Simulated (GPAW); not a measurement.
# BN (F-43m) in GPAW: notebook, part 2 of 2

GPAW 26.7.0. The steps go on from the part before.

### 3 Equation of state, r2SCAN+D4

run.py reads:

```python
from ase.calculators.mixing import SumCalculator
from ase.eos import EquationOfState
from ase.io import Trajectory, read
from ase.units import GPa
from dftd4.ase import DFTD4
from gpaw import GPAW, PW

atoms = read('BN.xyz')

traj = Trajectory('eos.traj', 'w')
volumes, energies = [], []
for x in [0.94, 0.96, 0.98, 1.0, 1.02, 1.04, 1.06]:
    a = atoms.copy()
    a.set_cell(atoms.cell * x**(1 / 3), scale_atoms=True)
    calc = GPAW(mode=PW(800),
                xc='MGGA_X_R2SCAN+MGGA_C_R2SCAN',
                kpts={'size': (10, 10, 10), 'gamma': True},
                occupations={'name': 'fermi-dirac', 'width': 0.05},
                nbands=11,
                convergence={'density': 1e-05, 'energy': 1e-05},
                maxiter=150,
                txt=f'eos-{x:.2f}.txt')
    a.calc = SumCalculator([calc, DFTD4(method='r2scan')])
    energies.append(a.get_potential_energy())
    volumes.append(a.get_volume())
    p = -a.get_stress()[:3].mean() / GPa
    calc.write(f'eos-{x:.2f}.gpw')
    traj.write(a)
    print(f'{x:.2f} {volumes[-1]:10.4f} A^3 {energies[-1]:14.6f} eV {p:9.3f} GPa', flush=True)

v0, e0, B = EquationOfState(volumes, energies, eos='birchmurnaghan').fit()
print(f'V0 = {v0:.4f} A^3, E0 = {e0:.6f} eV, B0 = {B / GPa:.2f} GPa')
```

BN.xyz reads:

```xyz
2
Lattice="0.0000000000 1.8130010000 1.8130010000 1.8130010000 0.0000000000 1.8130010000 1.8130010000 1.8130010000 0.0000000000" Properties=species:S:1:pos:R:3 pbc="T T T"
N      0.9065005000      0.9065005000      0.9065005000
B      0.0000000000      0.0000000000      0.0000000000
```

Potentials or basis: GPAW PAW data sets (gpaw-data 1.2.1), pw.

Started as:

```console
$ OMP_NUM_THREADS=1 python run.py
```

What it wrote:

```text
__  _  _
 | _ |_)|_||  |
 |__||  | ||/\| - 26.7.0

Input parameters:
  mode=PW(ecut=800.0),
  convergence={'density': 1e-05, 'energy': 1e-05},
  kpts=MonkhorstPack(size=(10, 10, 10), gamma=True),
  maxiter=150,
  nbands=11,
  occupations=Occupations(name='fermi-dirac', width=0.05),
  xc=XC(name='MGGA_X_R2SCAN+MGGA_C_R2SCAN')

Diagonalizing LCAO Hamiltonian
Converting LCAO to pw mode

          N
       B

Atoms  # Å, Bohr magnetons
|   | symbol |        x |        y |        z |    initial magnetic moments |
|---|--------|----------|----------|----------|-----------------------------|
| 0 |      N | 0.887995 | 0.887995 | 0.887995 | ( 0.0000,  0.0000,  0.0000) |
| 1 |      B | 0.000000 | 0.000000 | 0.000000 | ( 0.0000,  0.0000,  0.0000) |

Unit cell  # Å
| periodic |        x |        y |        z |  lengths |    angles |
|----------|----------|----------|----------|----------|-----------|
|      yes | 0.000000 | 1.775991 | 1.775991 | 2.511630 | 60.000000 |
|      yes | 1.775991 | 0.000000 | 1.775991 | 2.511630 | 60.000000 |
|      yes | 1.775991 | 1.775991 | 0.000000 | 2.511630 | 60.000000 |

Number of symmetries: 24
Symmetry operations  # r_c * U_cc + t_c -> r_c
|    | kind |            matrix            |
|----|------|------------------------------|
|  0 |  E   |  1, 0, 0,  0, 1, 0,  0, 0, 1 |
|  1 |  σ   |  1, 0, 0,  0, 0, 1,  0, 1, 0 |
|  2 |  σ   |  1, 0,-1,  0, 1,-1,  0, 0,-1 |
|  3 |  C3  |  1, 0,-1,  0, 0,-1,  0, 1,-1 |
|  4 |  C3  |  1,-1, 0,  0,-1, 1,  0,-1, 0 |
|  5 |  σ   |  1,-1, 0,  0,-1, 0,  0,-1, 1 |
|  6 |  σ   |  0, 1, 0,  1, 0, 0,  0, 0, 1 |
|  7 |  C3  |  0, 1, 0,  0, 0, 1,  1, 0, 0 |
|  8 |  C2  |  0, 1,-1,  1, 0,-1,  0, 0,-1 |
[... 143 lines left out ...]
- Maximum integral of absolute [eigenst]ate change: 4e-08 eV^2 / valence electron
maximum number of iterations: 150

SCF iterations
|iter     | |      energy | eigst |  dens |
|---------|-|-------------|-------|-------|
|iter:   1| |  -22.382285 | +0.09 |       |
|iter:   2| |  -19.628039 | -1.45 | -0.74 |
|iter:   3| |  -19.190754 | -1.09 | -0.77 |
|iter:   4| |  -19.172842 | -2.65 | -1.28 |
|iter:   5| |  -19.175209 | -3.09 | -1.65 |
|iter:   6| |  -19.175425 | -5.08 | -2.51 |
|iter:   7| |  -19.175455 | -5.71 | -3.08 |
|iter:   8| |  -19.175456c| -7.12 | -4.07 |
|iter:   9| |  -19.175456c| -7.94c| -4.54 |
|iter:  10| |  -19.175456c| -9.14c| -5.83c|

Converged in 10 steps
Energy contributions relative to reference atoms: (reference = -2151.211071)

Energy contributions:
  Kinetic:          19.713633
  Coulomb:         -17.624517
  Zero:              0.068855
  External:          0.000000
  Xc:              -21.333426
  Entropy:          -0.000000
  Spinorbit:         0.000000
  ----------------------------
  Free energy:     -19.175456
  Extrapolated:    -19.175456

dipole moment: (-7.192653, -7.192653, -7.192653)  # |e|*Ang

Fermi level: 11.772
Eigenvalues  # (at kpt = [0.000, 0.000, 0.000])
| band index |      eig [eV] | occ [0-2] |
|------------|---------------|-----------|
|          0 |       -11.189 |     2.000 |
|          1 |        10.713 |     2.000 |
|          2 |        10.714 |     2.000 |
|          3 |        10.714 |     2.000 |
|          4 |        20.529 |     0.000 |
|          5 |        20.529 |     0.000 |
|          6 |        20.529 |     0.000 |
|          7 |        22.715 |     0.000 |
|          8 |        37.935 |     0.000 |
|          9 |        40.095 |     0.000 |
|         10 |        40.365 |     0.000 |

Gap: 5.067 eV
Transition (v -> c):
  (s=0, k=0, n=3, [0.00, 0.00, 0.00]) -> (s=0, k=41, n=4, [0.50, 0.50, 0.00])
Direct/indirect transitions are different
Direct gap: 9.815 eV
Transition at: (s=0, k=0, n=3, [0.00, 0.00, 0.00])

Stress tensor  # eV/Ang^3
|         x |         y |         z |
|-----------|-----------|-----------|
| -0.121453 |  0.000000 | -0.000000 |
|  0.000000 | -0.121453 | -0.000000 |
| -0.000000 | -0.000000 | -0.121453 |

# Writing to eos-0.94.gpw (mode='')
```

stdout:

```text
0.94    11.2035 A^3     -19.379719 eV    17.104 GPa
0.96    11.4418 A^3     -19.400079 eV     7.725 GPa
0.98    11.6802 A^3     -19.407128 eV    -0.777 GPa
1.00    11.9186 A^3     -19.401859 eV    -8.506 GPa
1.02    12.1569 A^3     -19.385890 eV   -15.513 GPa
1.04    12.3953 A^3     -19.359758 eV   -21.899 GPa
1.06    12.6337 A^3     -19.324682 eV   -27.690 GPa
V0 = 11.6946 A^3, E0 = -19.407098 eV, B0 = 396.90 GPa
```

eos-0.98.txt:

```text
SCF iterations
|iter     | |      energy | eigst |  dens |
|---------|-|-------------|-------|-------|
|iter:   1| |  -22.389400 | +0.08 |       |
|iter:   2| |  -19.639282 | -1.46 | -0.74 |
|iter:   3| |  -19.220791 | -1.12 | -0.78 |
|iter:   4| |  -19.206627 | -2.66 | -1.30 |
|iter:   5| |  -19.209533 | -3.12 | -1.66 |
[... 41 lines left out ...]
  (s=0, k=0, n=3, [0.00, 0.00, 0.00]) -> (s=0, k=41, n=4, [0.50, 0.50, 0.00])
Direct/indirect transitions are different
Direct gap: 9.606 eV
Transition at: (s=0, k=0, n=3, [0.00, 0.00, 0.00])

Stress tensor  # eV/Ang^3
|         x |         y |         z |
|-----------|-----------|-----------|
| -0.009390 |  0.000000 |  0.000000 |
|  0.000000 | -0.009390 | -0.000000 |
|  0.000000 | -0.000000 | -0.009390 |

# Writing to eos-0.98.gpw (mode='')
```

What came out:

```yaml
Equilibrium_volume: "5.85 Å³/atom (rough: see the caveat)"
Bulk_modulus: 397 GPa (rough)
```

Energy against volume, from the lowest point:
| volume (Å³/atom) | energy (meV/atom) |
| --- | --- |
| 5.602 | 13.70 |
| 5.721 | 3.52 |
| 5.840 | 0.00 |
| 5.959 | 2.63 |
| 6.078 | 10.62 |
| 6.198 | 23.69 |
| 6.317 | 41.22 |

Caveat: the PAW data sets were made with another functional, which shifts forces and pressure a little.

### 4 Band structure, GLLB-SC

run.py reads:

```python
import spglib
from ase import Atoms
from ase.dft.bandgap import bandgap
from ase.io import read, write
from gpaw import GPAW, PW

atoms = read('BN.cif')
cell, positions, numbers = spglib.find_primitive(
    (atoms.cell[:], atoms.get_scaled_positions(), atoms.numbers), symprec=1e-4)
atoms = Atoms(numbers, cell=cell, scaled_positions=positions, pbc=True)

calc = GPAW(mode=PW(800),
            xc='GLLBSC',
            kpts={'size': (10, 10, 10), 'gamma': True},
            occupations={'name': 'fermi-dirac', 'width': 0.05},
            nbands=11,
            convergence={'density': 1e-05, 'energy': 1e-05},
            maxiter=150,
            txt='gpaw.txt')
atoms.calc = calc
energy = atoms.get_potential_energy()
calc.write('gs.gpw')
write('result.traj', atoms)
print('Fermi level:', round(calc.get_fermi_level(), 4), 'eV')
print(f'Gap: {bandgap(calc)[0]:.4f} eV, direct: {bandgap(calc, direct=True)[0]:.4f} eV')

path = atoms.cell.bandpath('GXWKGLUWLK,UX', npoints=80, eps=1e-4)
bs_calc = calc.fixed_density(kpts=path, symmetry='off', nbands=18,
                             convergence={'bands': 'CBM+6.0', 'eigenstates': 1e-6}, txt='bands.txt')
bs = bs_calc.band_structure()
bs.write('bs.json')
print(f'Gap on the path: {bandgap(bs_calc)[0]:.4f} eV')

homo, lumo = bs_calc.get_homo_lumo()
response = calc.hamiltonian.xc.response
dxc_pot = response.calculate_discontinuity_potential(homo, lumo)
ks_gap, dxc = bs_calc.hamiltonian.xc.response.calculate_discontinuity(dxc_pot)
print(f'Kohn-Sham gap {ks_gap:.4f} eV, discontinuity {dxc:.4f} eV, gap {ks_gap + dxc:.4f} eV')
```

BN.cif reads:

```cif
data_BN
_cell_length_a 3.62600200
_cell_length_b 3.62600200
_cell_length_c 3.62600200
_cell_angle_alpha 90.00000000
_cell_angle_beta 90.00000000
_cell_angle_gamma 90.00000000
_space_group_name_H-M_alt 'F-43m'
_space_group_name_Hall 'F -4 2 3'
_space_group_IT_number 216
loop_
_space_group_symop_operation_xyz
'x,y,z'
'y,-x,-z'
'-x,-y,z'
'-y,x,-z'
'x,-y,-z'
'y,x,z'
'-x,y,-z'
'-y,-x,z'
'z,x,y'
'-z,y,-x'
'z,-x,-y'
'-z,-y,x'
'-z,x,-y'
'z,y,x'
'-z,-x,y'
'z,-y,-x'
'y,z,x'
'-x,-z,y'
'-y,z,-x'
'x,-z,-y'
'-y,-z,x'
'x,z,y'
'y,-z,-x'
'-x,z,-y'
'x,y+1/2,z+1/2'
'y,-x+1/2,-z+1/2'
'-x,-y+1/2,z+1/2'
'-y,x+1/2,-z+1/2'
'x,-y+1/2,-z+1/2'
'y,x+1/2,z+1/2'
'-x,y+1/2,-z+1/2'
'-y,-x+1/2,z+1/2'
'z,x+1/2,y+1/2'
'-z,y+1/2,-x+1/2'
'z,-x+1/2,-y+1/2'
'-z,-y+1/2,x+1/2'
'-z,x+1/2,-y+1/2'
'z,y+1/2,x+1/2'
'-z,-x+1/2,y+1/2'
'z,-y+1/2,-x+1/2'
'y,z+1/2,x+1/2'
'-x,-z+1/2,y+1/2'
'-y,z+1/2,-x+1/2'
'x,-z+1/2,-y+1/2'
'-y,-z+1/2,x+1/2'
'x,z+1/2,y+1/2'
'y,-z+1/2,-x+1/2'
'-x,z+1/2,-y+1/2'
'x+1/2,y,z+1/2'
'y+1/2,-x,-z+1/2'
'-x+1/2,-y,z+1/2'
'-y+1/2,x,-z+1/2'
'x+1/2,-y,-z+1/2'
'y+1/2,x,z+1/2'
'-x+1/2,y,-z+1/2'
'-y+1/2,-x,z+1/2'
'z+1/2,x,y+1/2'
'-z+1/2,y,-x+1/2'
'z+1/2,-x,-y+1/2'
'-z+1/2,-y,x+1/2'
'-z+1/2,x,-y+1/2'
'z+1/2,y,x+1/2'
'-z+1/2,-x,y+1/2'
'z+1/2,-y,-x+1/2'
'y+1/2,z,x+1/2'
'-x+1/2,-z,y+1/2'
'-y+1/2,z,-x+1/2'
'x+1/2,-z,-y+1/2'
'-y+1/2,-z,x+1/2'
'x+1/2,z,y+1/2'
'y+1/2,-z,-x+1/2'
'-x+1/2,z,-y+1/2'
'x+1/2,y+1/2,z'
'y+1/2,-x+1/2,-z'
'-x+1/2,-y+1/2,z'
'-y+1/2,x+1/2,-z'
'x+1/2,-y+1/2,-z'
'y+1/2,x+1/2,z'
'-x+1/2,y+1/2,-z'
'-y+1/2,-x+1/2,z'
'z+1/2,x+1/2,y'
'-z+1/2,y+1/2,-x'
'z+1/2,-x+1/2,-y'
'-z+1/2,-y+1/2,x'
'-z+1/2,x+1/2,-y'
'z+1/2,y+1/2,x'
'-z+1/2,-x+1/2,y'
'z+1/2,-y+1/2,-x'
'y+1/2,z+1/2,x'
'-x+1/2,-z+1/2,y'
'-y+1/2,z+1/2,-x'
'x+1/2,-z+1/2,-y'
'-y+1/2,-z+1/2,x'
'x+1/2,z+1/2,y'
'y+1/2,-z+1/2,-x'
'-x+1/2,z+1/2,-y'
loop_
_atom_site_label
_atom_site_type_symbol
_atom_site_symmetry_multiplicity
_atom_site_Wyckoff_symbol
_atom_site_fract_x
_atom_site_fract_y
_atom_site_fract_z
_atom_site_occupancy
N1 N 4 d 0.2500000000 0.2500000000 0.7500000000 1
B1 B 4 a 0.0000000000 0.0000000000 0.0000000000 1
```

Potentials or basis: the program's PAW data sets (release 1.2.1) made for this functional, pw.

Started as:

```console
$ OMP_NUM_THREADS=1 python run.py
```

It converged, with:

```
Band gap on the k mesh with the derivative discontinuity : 6.65 eV
Band gap of the Kohn-Sham levels                         : 5.00 eV
Derivative discontinuity                                 : 1.65 eV
```

Levels at the corners of the path, in eV from the valence-band top:
```
point  band 1  band 2  band 3  band 4  band 5  band 6  band 7  band 8
    Γ  -20.27    0.00    0.00    0.00    9.72    9.72    9.72   10.26
    X  -14.94   -8.72   -4.65   -4.65    5.00    9.62   18.79   18.79
    W  -14.68   -7.44   -6.67   -6.13   10.00   14.01   14.88   15.29
    K  -14.89   -7.95   -7.30   -3.85    7.41   13.23   16.63   17.48
    Γ  -20.27    0.00    0.00    0.00    9.72    9.72    9.72   10.26
    L  -16.26  -10.36   -1.81   -1.81   10.29   11.47   11.47   15.77
    U  -14.89   -7.95   -7.30   -3.85    7.41   13.23   16.63   17.48
    W  -14.68   -7.44   -6.67   -6.13   10.00   14.01   14.88   15.29
    L  -16.26  -10.36   -1.81   -1.81   10.29   11.47   11.47   15.77
    K  -14.89   -7.95   -7.30   -3.85    7.41   13.23   16.63   17.48
    U  -14.89   -7.95   -7.30   -3.85    7.41   13.23   16.63   17.48
    X  -14.94   -8.72   -4.65   -4.65    5.00    9.62   18.79   18.79
```

Caveat: the GLLB-SC gap is the Kohn-Sham gap of the path plus the derivative discontinuity; a model potential gives levels but no total energy.

### 5 Summary

```csv
task,level,potentials or basis,k mesh,cutoff (eV),hybrids on these orbitals,oneshot functional,band path,band points,gap on the mesh (eV)
one-shot levels of the hybrid HSE06,PBE,"GPAW PAW data sets (gpaw-data 1.2.1), pw",8 × 8 × 8,600,"["HSE06", "EXX", "HSE03"]",HSE06,-,-,4.44
equation of state,r2SCAN+D4,"GPAW PAW data sets (gpaw-data 1.2.1), pw",10 × 10 × 10,800,-,-,-,-,-
band structure,GLLB-SC,"the program's PAW data sets (release 1.2.1) made for this functional, pw",10 × 10 × 10,800,-,-,"GXWKGLUWLK,UX",80,6.65
```

Alike in all rows: no spin polarisation; cell as given; smearing fermi-dirac 0.05 eV.

Caveats: the cutoff is short for stress and forces, so pressures can be off by a GPa or more (some runs); energy and the plain gap are those of the semilocal run (some runs); the hybrids' values are one shot on its orbitals and mesh (some runs); the PAW data sets were made with another functional, which shifts forces and pressure a little (some runs); the GLLB-SC gap is the Kohn-Sham gap of the path plus the derivative discontinuity (some runs); a model potential gives levels but no total energy (some runs).

Total energies depend on the potentials used, so only differences within one code and one set of settings carry meaning.

### 6 How close it comes

Step 2. A measured gap of BN is 6.4 eV (indirect; 300 K; a printed reference work, monograph); the calculated 4.44 eV misses it by -1.96 eV. The value is that of PBE on a finite k mesh, which can miss the band edges, without temperature or zero-point motion. Semilocal functionals fall short of measured gaps as a rule. The cell is a database's relaxed one, not the measured one, which moves gaps too.

Step 4. Measured gap of BN: 6.4 eV (indirect; 300 K; a printed reference work, monograph). This calculation gives 6.65 eV (+0.25 eV). The value is that of GLLB-SC on a finite k mesh, which can miss the band edges, without temperature or zero-point motion. The cell is a database's relaxed one, not the measured one, which moves gaps too.
